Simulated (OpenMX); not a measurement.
# MgO (Fm-3m) in OpenMX: a series of runs

One crystal, MgO, is run at these levels: LDA, PBE+D4, PBE+D3; tasks: density of states, band structure.

Everything below comes from runs of OpenMX 3.8.5. Logs are shortened: lines on timing, memory, paths and dates and some standing lists are left out, and cuts for length are marked.

**Experimental background.**

“Electronic structure of alkaline earth and post-transition metal oxides”, 2009, arxiv:0908.1581 quotes, for a bulk crystal of MgO: band gap 7.83 eV.

The results are compared with them further down.

## (1) The structure

The structure is cubic, space group Fm-3m (No. 225). Conventional cell: a = 4.194 Å, b = 4.194 Å, c = 4.194 Å, α = 90.00°, β = 90.00°, γ = 90.00°. Mg (site symmetry m-3m) has 6 O at 2.10 Å as nearest neighbours. Around O (site symmetry m-3m) lie 6 Mg at 2.10 Å.

The cell is a database's computed one.

## (2) Density of states, LDA (cell strained at random at fixed volume)

run.py

```python
from ase import Atoms
from ase.calculators.openmx import OpenMX

atoms = Atoms(['Mg', 'O'],
              cell=[[0.081128, 2.12183, 2.151823], [2.169265, 0.083478, 2.149472], [2.154316, 2.10453, 0.098428]],
              scaled_positions=[[0.0, 0.0, 0.0], [0.5, 0.5, 0.5]],
              pbc=True)

def calculator():
    omx = OpenMX(
        label='MgO',
        command='openmx',
        nohup=True,
        xc='LDA',
        kpts=(11, 11, 11),
        system_currentdirectory='./',
        data_path='./DFT_DATA13',
        level_of_fileout=0,
        definition_of_atomic_species=[['Mg', 'Mg7.0-s3p2', 'Mg_CA13'], ['O', 'O6.0-s2p2', 'O_CA13']],
        atoms_speciesandcoordinates_unit='Ang',
        atoms_speciesandcoordinates=[['1', 'Mg', '0', '0', '0', 4.0, 4.0], ['2', 'O', '0', '0', '0', 3.0, 3.0]],
        scf_spinpolarization='off',
        scf_electronictemperature=580.226,
        scf_energycutoff=500.0,
        scf_maxiter=100,
        scf_eigenvaluesolver='band',
        scf_mixing_type='rmm-diisk',
        scf_init_mixing_weight=0.05,
        scf_min_mixing_weight=0.001,
        scf_max_mixing_weight=0.3,
        scf_mixing_history=25,
        scf_mixing_startpulay=8,
        scf_criterion=1e-08,
        dos_fileout=True,
        dos_erange=(-10.0, 10.0),
        dos_kgrid=(14, 14, 14),
    )
    return omx

atoms.calc = calculator()
print('stress_eV_A3', atoms.get_stress().round(8).tolist())
print('forces_eV_A', atoms.get_forces().round(6).tolist())
print('energy_eV', round(atoms.get_potential_energy(), 6))
```

Potentials or basis: OpenMX 2013 LDA set, Mg7.0-s3p2, O6.0-s2p2, grid cutoff 500 Ry.

Launch:

```bash
$ python run.py > run.log
$ DosMain MgO.Dos.val MgO.Dos.vec < dos.in
$ DosMain MgO.Dos.val MgO.Dos.vec < pdos.in
```

What it wrote:

```text
Required cutoff energy (Ryd) for 3D-grids = 500.0000
      Used cutoff energy (Ryd) for 3D-grids = 492.0090, 494.5628, 503.4726
  Num. of grids of a-, b-, and c-axes = 32, 32, 32

  Num.Grid1.    32
  Num.Grid2.    32
  Num.Grid3.    32

  Cell_Volume =    124.457921060386 (Bohr^3)
  GridVol     =      0.003798154329 (Bohr^3)
  Cell vectors (bohr) of the grid cell (gtv)
    gtv_a =  0.004790927813,  0.125302415448,  0.127073620185
    gtv_b =  0.128103638957,  0.004929704565,  0.126934784379
    gtv_c =  0.127220841650,  0.124280782336,  0.005812560925
    |gtv_a| =  0.178525497488
    |gtv_b| =  0.180408657737
    |gtv_c| =  0.177945613244

***********************************************************

***********************************************************
                  SCF history at MD= 1
***********************************************************

   SCF=   1  NormRD=  1.000000000000  Uele= -15.058342006226
   SCF=   2  NormRD=  2.107183452914  Uele= -14.989323666182
   SCF=   3  NormRD=  2.058845010384  Uele= -14.978759869653
   SCF=   4  NormRD=  1.041115763824  Uele= -14.757556876017
   SCF=   5  NormRD=  0.477347433213  Uele= -14.616611483899
   SCF=   6  NormRD=  0.328906848390  Uele= -14.569256912398
   SCF=   7  NormRD=  0.240556318528  Uele= -14.558083444273
   SCF=   8  NormRD=  0.170696963026  Uele= -14.555397131287
   SCF=   9  NormRD=  0.013957255600  Uele= -14.555942529611
   SCF=  10  NormRD=  0.001485285121  Uele= -14.554130512768
   SCF=  11  NormRD=  0.000075271977  Uele= -14.554184783262
   SCF=  12  NormRD=  0.000024589209  Uele= -14.554217817453
   SCF=  13  NormRD=  0.000005828939  Uele= -14.554210923723
   SCF=  14  NormRD=  0.000000222980  Uele= -14.554209173582
   SCF=  15  NormRD=  0.000000018738  Uele= -14.554209113035
   SCF=  16  NormRD=  0.000000000966  Uele= -14.554209107427

***********************************************************
        Total energy (Hartree) at MD = 1
***********************************************************

  Uele.        -14.554209107427

  Ukin.         50.659897812166
  UH0.        -840.617887169959
  UH1.           0.038684628388
  Una.         -37.579898765727
  Unl.         -14.980451005406
  Uxc0.         -6.327032741557
  Uxc1.         -6.327032741557
  Ucore.       799.366782259645
  Uhub.          0.000000000000
  Ucs.           0.000000000000
  Uzs.           0.000000000000
  Uzo.           0.000000000000
  Uef.           0.000000000000
  UvdW           0.000000000000
  Utot.        -55.766937724006

  Note:
[... 19 lines left out ...]
  (see also PRB 72, 045121(2005) for the energy contributions)

  Chemical potential (Hartree)      -0.234375000000

***********************************************************
           Eigenvalues (Hartree) of SCF KS-eq.
***********************************************************

   Chemical Potential (Hatree) =  -0.23437500000000
   Number of States            =  14.00000000000000
   Eigenvalues
              Up-spin           Down-spin

   kloop=0
   k1=  -0.45454 k2=  -0.45455 k3=  -0.45454

    1   -1.74912788555363  -1.74912788555363
    2   -1.74758353935034  -1.74758353935034
    3   -1.74729084976245  -1.74729084976245
    4   -0.89055947716688  -0.89055947716688
    5   -0.49723961849299  -0.49723961849299
    6   -0.30628361183056  -0.30628361183056
    7   -0.30372118621794  -0.30372118621794
    8    0.02708540226005   0.02708540226005
    9    0.12623371050105   0.12623371050105
   10    0.38222786953601   0.38222786953601
   11    0.40642357480095   0.40642357480095
   12    0.54598663245096   0.54598663245096
   13    1.71674846643212   1.71674846643212
   14    1.76248756720128   1.76248756720128
   15    1.81694335735529   1.81694335735529
   [... 2 higher levels ...]

   kloop=1
   k1=  -0.45454 k2=  -0.45455 k3=  -0.36363

    1   -1.74886179729231  -1.74886179729231
    2   -1.74772665838769  -1.74772665838769
    3   -1.74738645800539  -1.74738645800539
    4   -0.89069072861974  -0.89069072861974
    5   -0.48741888900924  -0.48741888900924
    6   -0.31863167648559  -0.31863167648559
    7   -0.31308703380235  -0.31308703380235
    8    0.03595886413756   0.03595886413756
    9    0.12846472311732   0.12846472311732
   10    0.35555725440007   0.35555725440007
   11    0.39469556486955   0.39469556486955
   12    0.61371757910396   0.61371757910396
   13    1.48392326025491   1.48392326025491
   14    1.70920506828986   1.70920506828986
   15    1.75612880426912   1.75612880426912
   [... 2 higher levels ...]

   [... 663 further k-points ...]

   kloop=665
   k1=   0.00000 k2=  -0.00000 k3=   0.00000

    1   -1.74796652115328  -1.74796652115328
    2   -1.74774899731762  -1.74774899731762
    3   -1.74674222074326  -1.74674222074326
    4   -0.93802699993687  -0.93802699993687
    5   -0.32302986205364  -0.32302986205364
    6   -0.30350275172337  -0.30350275172337
    7   -0.30022636383731  -0.30022636383731
    8   -0.12752491331255  -0.12752491331255
    9    0.54030361426101   0.54030361426101
   10    0.58345741077357   0.58345741077357
   11    0.60589008267675   0.60589008267675
   12    1.23542512988539   1.23542512988539
   13    1.56112241400731   1.56112241400731
   14    1.58230641934856   1.58230641934856
   15    1.60233797395069   1.60233797395069
   [... 2 higher levels ...]

***********************************************************
                   Mulliken populations
***********************************************************

  Total spin moment (muB)   0.000000000

                    Up spin      Down spin     Sum           Diff
      1   Mg      3.646984489  3.646984489   7.293968979   0.000000000
      2    O      3.353015511  3.353015511   6.706031021   0.000000000

 Sum of MulP: up   =     7.00000 down          =     7.00000
              total=    14.00000 ideal(neutral)=    14.00000

  Decomposed Mulliken populations

    1   Mg          Up spin      Down spin     Sum           Diff
            multiple
  s           0    0.188179778  0.188179778   0.376359555   0.000000000
   sum over m      0.188179778  0.188179778   0.376359555   0.000000000
  s           1    0.018169524  0.018169524   0.036339048   0.000000000
   sum over m      0.018169524  0.018169524   0.036339048   0.000000000
  s           2    0.006119227  0.006119227   0.012238455   0.000000000
   sum over m      0.006119227  0.006119227   0.012238455   0.000000000
   sum over m+mul  0.212468529  0.212468529   0.424937058   0.000000000
  px          0    1.001760758  1.001760758   2.003521516   0.000000000
  py          0    1.001969496  1.001969496   2.003938992   0.000000000
  pz          0    1.001844182  1.001844182   2.003688363   0.000000000
   sum over m      3.005574435  3.005574435   6.011148871   0.000000000
  px          1    0.142363496  0.142363496   0.284726991   0.000000000
  py          1    0.143803389  0.143803389   0.287606779   0.000000000
  pz          1    0.142774640  0.142774640   0.285549280   0.000000000
   sum over m      0.428941525  0.428941525   0.857883050   0.000000000
   sum over m+mul  3.434515960  3.434515960   6.869031921   0.000000000

    2    O          Up spin      Down spin     Sum           Diff
            multiple
  s           0    0.921564237  0.921564237   1.843128474   0.000000000
   sum over m      0.921564237  0.921564237   1.843128474   0.000000000
  s           1   -0.011769023 -0.011769023  -0.023538046   0.000000000
   sum over m     -0.011769023 -0.011769023  -0.023538046   0.000000000
   sum over m+mul  0.909795214  0.909795214   1.819590427   0.000000000
  px          0    0.803600743  0.803600743   1.607201485   0.000000000
  py          0    0.805368465  0.805368465   1.610736930   0.000000000
  pz          0    0.804420446  0.804420446   1.608840891   0.000000000
   sum over m      2.413389654  2.413389654   4.826779307   0.000000000
  px          1    0.009444724  0.009444724   0.018889448   0.000000000
  py          1    0.010475289  0.010475289   0.020950579   0.000000000
  pz          1    0.009910630  0.009910630   0.019821260   0.000000000
   sum over m      0.029830643  0.029830643   0.059661287   0.000000000
   sum over m+mul  2.443220297  2.443220297   4.886440594   0.000000000

***********************************************************
       xyz-coordinates (Ang) and forces (Hartree/Bohr)
***********************************************************

<coordinates.forces
  2
    1    Mg     0.00000   0.00000   0.00000  -0.000000000019 -0.000000000001 -0.000000000002
    2     O     2.20235   2.15492   2.19986   0.000000000019  0.000000000001  0.000000000002
coordinates.forces>

***********************************************************
       Fractional coordinates of the final structure
***********************************************************

     1     Mg     0.00000000000000   0.00000000000000   0.00000000000000
     2      O     0.50000000000000   0.50000000000000   0.50000000000000
```

It took 45 s on 1 thread of Arm Neoverse V2, shared host; peak memory 0.48 GiB.

What came out:

```yaml
Free_energy: -1517.4957 eV
Pressure: 3.4 GPa
Band_gap_on_the_k_mesh: 4.70 eV, direct
Mulliken_charges: Mg +0.71; O -0.71 e
```

States per cell in windows of 1 eV (zero at the valence-band top; states under -8 eV left out):
```csv
from (eV),total,O2_p,Mg1_p,Mg1_s,O2_s
-8.0,0.00,0.00,0.00,0.00,0.00
-7.0,0.00,0.00,0.00,0.00,0.00
-6.0,0.04,0.03,0.00,0.01,0.00
-5.0,1.00,0.69,0.15,0.15,0.01
-4.0,0.88,0.63,0.13,0.12,0.01
-3.0,0.91,0.71,0.15,0.05,0.00
-2.0,1.61,1.38,0.19,0.04,0.00
-1.0,1.53,1.44,0.09,0.00,0.00
0.0,0.01,0.01,0.00,0.00,0.00
1.0,0.00,0.00,0.00,0.00,0.00
2.0,0.00,0.00,0.00,0.00,0.00
3.0,0.00,0.00,0.00,0.00,0.00
4.0,0.00,0.00,0.00,0.00,0.00
5.0,0.04,0.01,0.00,0.03,0.01
6.0,0.08,0.02,0.02,0.04,0.01
7.0,0.17,0.04,0.07,0.05,0.01
```

Caveat: Mulliken charges move with the basis; an odd mesh through Γ misses points on the zone boundary, where band edges often lie; the basis of atomic orbitals isn't converged, which shifts pressures, moduli and gaps.

## (3) Band structure, PBE+D4

run.py

```python
from ase.io import read
from ase.calculators.openmx import OpenMX
from ase.calculators.mixing import SumCalculator
from dftd4.ase import DFTD4

atoms = read('POSCAR')

def calculator():
    omx = OpenMX(
        label='MgO',
        command='openmx',
        nohup=True,
        xc='GGA-PBE',
        kpts=(11, 11, 11),
        system_currentdirectory='./',
        data_path='./DFT_DATA13',
        level_of_fileout=1,
        definition_of_atomic_species=[['Mg', 'Mg7.0-s3p2', 'Mg_PBE13'], ['O', 'O6.0-s2p2', 'O_PBE13']],
        atoms_speciesandcoordinates_unit='Ang',
        atoms_speciesandcoordinates=[['1', 'Mg', '0', '0', '0', 4.0, 4.0], ['2', 'O', '0', '0', '0', 3.0, 3.0]],
        scf_spinpolarization='off',
        scf_electronictemperature=580.226,
        scf_energycutoff=500.0,
        scf_maxiter=100,
        scf_eigenvaluesolver='band',
        scf_mixing_type='rmm-diisk',
        scf_init_mixing_weight=0.05,
        scf_min_mixing_weight=0.001,
        scf_max_mixing_weight=0.3,
        scf_mixing_history=25,
        scf_mixing_startpulay=8,
        scf_criterion=1e-08,
        band_dispersion=True,
        band_nkpath=10,
        band_kpath=[['19', '0.000000', '0.000000', '0.000000', '0.500000', '0.000000', '0.500000', 'G', 'X'], ['9', '0.500000', '0.000000', '0.500000', '0.500000', '0.250000', '0.750000', 'X', 'W'], ['7', '0.500000', '0.250000', '0.750000', '0.375000', '0.375000', '0.750000', 'W', 'K'], ['20', '0.375000', '0.375000', '0.750000', '0.000000', '0.000000', '0.000000', 'K', 'G'], ['16', '0.000000', '0.000000', '0.000000', '0.500000', '0.500000', '0.500000', 'G', 'L'], ['11', '0.500000', '0.500000', '0.500000', '0.625000', '0.250000', '0.625000', 'L', 'U'], ['7', '0.625000', '0.250000', '0.625000', '0.500000', '0.250000', '0.750000', 'U', 'W'], ['13', '0.500000', '0.250000', '0.750000', '0.500000', '0.500000', '0.500000', 'W', 'L'], ['11', '0.500000', '0.500000', '0.500000', '0.375000', '0.375000', '0.750000', 'L', 'K'], ['7', '0.625000', '0.250000', '0.625000', '0.500000', '0.000000', '0.500000', 'U', 'X']],
    )
    return SumCalculator([omx, DFTD4(method='pbe')])

atoms.calc = calculator()
print('forces_eV_A', atoms.get_forces().round(6).tolist())
print('energy_eV', round(atoms.get_potential_energy(), 6))
print('dispersion_eV', round(atoms.calc.mixer.calcs[1].get_potential_energy(atoms), 6))
```

POSCAR

```
MgO
1.0
    0.0000000000      2.0970013927      2.0970013927
    2.0970013927      0.0000000000      2.0970013927
    2.0970013927      2.0970013927      0.0000000000
Mg O
1 1
Direct
    0.0000000000      0.0000000000      0.0000000000
    0.5000000000      0.5000000000      0.5000000000
```

Potentials or basis: OpenMX 2013 PBE set, Mg7.0-s3p2, O6.0-s2p2, grid cutoff 500 Ry.

Launch:

```bash
$ python run.py > run.log
```

Run time: 40 s. Hardware: 1 thread of Arm Neoverse V2, shared host; peak memory 0.47 GiB.

The run converged. Its results:

```
Free energy                : -1520.0840 eV
Band gap on the k mesh     : 5.05 eV, indirect (least direct gap 5.06 eV)
Band gap along the path    : 5.05 eV, indirect (least direct gap 5.06 eV)
Mulliken charges           : Mg +0.73; O -0.73 e
Dispersion energy per atom : -0.168 eV
```

Levels at the corners of the path, in eV from the valence-band top:
| point | band 5 | band 6 | band 7 | band 8 | band 9 | band 10 |
| --- | --- | --- | --- | --- | --- | --- |
| Γ | -0.01 | -0.01 | -0.01 | 5.05 | 24.61 | 24.64 |
| X | -4.29 | -1.42 | -1.42 | 11.04 | 13.17 | 19.28 |
| W | -3.08 | -3.08 | -1.84 | 12.57 | 12.83 | 12.83 |
| K | -3.65 | -2.85 | -1.10 | 12.40 | 12.52 | 12.90 |
| Γ | -0.01 | -0.01 | -0.01 | 5.05 | 24.61 | 24.64 |
| L | -4.83 | -0.16 | -0.16 | 8.68 | 12.75 | 18.03 |
| U | -3.65 | -2.85 | -1.10 | 12.40 | 12.52 | 12.90 |
| W | -3.08 | -3.08 | -1.84 | 12.57 | 12.83 | 12.83 |
| L | -4.83 | -0.16 | -0.16 | 8.68 | 12.75 | 18.03 |
| K|U | -3.65 | -2.85 | -1.10 | 12.40 | 12.52 | 12.90 |
| X | -4.29 | -1.42 | -1.42 | 11.04 | 13.17 | 19.28 |

Caveat: Mulliken charges move with the basis; the basis of atomic orbitals isn't converged, which shifts pressures, moduli and gaps.

## (4) Density of states, PBE+D3, collinear spin, ferromagnetic start (cell strained at random at fixed volume)

run.py

```python
from ase.io import read
from ase.calculators.openmx import OpenMX
from ase.calculators.mixing import SumCalculator
from dftd3.ase import DFTD3

atoms = read('POSCAR')

def calculator():
    omx = OpenMX(
        label='MgO',
        command='openmx',
        nohup=True,
        xc='GGA-PBE',
        kpts=(11, 11, 11),
        system_currentdirectory='./',
        data_path='./DFT_DATA13',
        level_of_fileout=0,
        definition_of_atomic_species=[['Mg', 'Mg7.0-s3p2d1', 'Mg_PBE13'], ['O', 'O5.0-s2p2d1', 'O_PBE13']],
        atoms_speciesandcoordinates_unit='Ang',
        atoms_speciesandcoordinates=[['1', 'Mg', '0', '0', '0', 4.25, 3.75], ['2', 'O', '0', '0', '0', 3.0, 3.0]],
        scf_spinpolarization='on',
        scf_electronictemperature=580.226,
        scf_energycutoff=500.0,
        scf_maxiter=100,
        scf_eigenvaluesolver='band',
        scf_mixing_type='rmm-diisk',
        scf_init_mixing_weight=0.05,
        scf_min_mixing_weight=0.001,
        scf_max_mixing_weight=0.3,
        scf_mixing_history=25,
        scf_mixing_startpulay=8,
        scf_criterion=1e-08,
        dos_fileout=True,
        dos_erange=(-25.0, 15.0),
        dos_kgrid=(14, 14, 14),
    )
    return SumCalculator([omx, DFTD3(method='pbe', damping='d3zero')])

atoms.calc = calculator()
print('forces_eV_A', atoms.get_forces().round(6).tolist())
print('energy_eV', round(atoms.get_potential_energy(), 6))
print('dispersion_eV', round(atoms.calc.mixer.calcs[1].get_potential_energy(atoms), 6))
```

POSCAR

```
MgO
1.0
   -0.0541110000      2.0789410000      2.0857460000
    2.0609540000     -0.0121650000      2.0438010000
    2.1072180000      2.0832600000     -0.0584290000
Mg O
1 1
Direct
    0.0000000000      0.0000000000      0.0000000000
    0.5000000000      0.5000000000      0.5000000000
```

Potentials or basis: OpenMX 2013 PBE set, Mg7.0-s3p2d1, O5.0-s2p2d1, grid cutoff 500 Ry.

Launch:

```bash
$ python run.py > run.log
$ DosMain MgO.Dos.val MgO.Dos.vec < dos.in
$ DosMain MgO.Dos.val MgO.Dos.vec < pdos.in
```

Run time: 2.1 min. Hardware: 1 thread of Arm Neoverse V1, shared host; peak memory 0.57 GiB.

It converged, with:

| Quantity | Value |
| --- | --- |
| Free energy | -1520.7246 eV |
| Band gap on the k mesh | 4.68 eV, direct |
| Net moment | 0.00 μB per cell |
| Mulliken charges | Mg +0.66; O -0.66 e |
| Dispersion energy per atom | -0.212 eV |

States per cell in windows of 1 eV (zero at the valence-band top; states under -8 eV left out):
```
from (eV)    up  down  O2_p  Mg1_s  Mg1_p  Mg1_d  O2_d  O2_s
     -8.0  0.00  0.00  0.00   0.00   0.00   0.00  0.00  0.00
     -7.0  0.00  0.00  0.00   0.00   0.00   0.00  0.00  0.00
     -6.0  0.00  0.00  0.00   0.00   0.00   0.00  0.00  0.00
     -5.0  0.37  0.37  0.45   0.15   0.07   0.07  0.00  0.00
     -4.0  0.53  0.53  0.73   0.15   0.10   0.08  0.01  0.01
     -3.0  0.49  0.49  0.80   0.04   0.08   0.07  0.01  0.01
     -2.0  1.08  1.08  1.98   0.03   0.07   0.09  0.01  0.00
     -1.0  0.53  0.53  1.02   0.00   0.01   0.03  0.00  0.00
      0.0  0.00  0.00  0.00   0.00   0.00   0.00  0.00  0.00
      1.0  0.00  0.00  0.00   0.00   0.00   0.00  0.00  0.00
      2.0  0.00  0.00  0.00   0.00   0.00   0.00  0.00  0.00
      3.0  0.00  0.00  0.00   0.00   0.00   0.00  0.00  0.00
      4.0  0.00  0.00  0.00   0.00   0.00   0.00  0.00  0.00
      5.0  0.02  0.02  0.00   0.02   0.00   0.00  0.00  0.00
      6.0  0.04  0.04  0.01   0.05   0.01   0.00  0.00  0.00
      7.0  0.09  0.09  0.03   0.09   0.06   0.00  0.00  0.00
```

Caveat: Mulliken charges move with the basis; an odd mesh through Γ misses points on the zone boundary, where band edges often lie; the basis of atomic orbitals isn't converged, which shifts pressures, moduli and gaps.

[end of part 1 of 2]
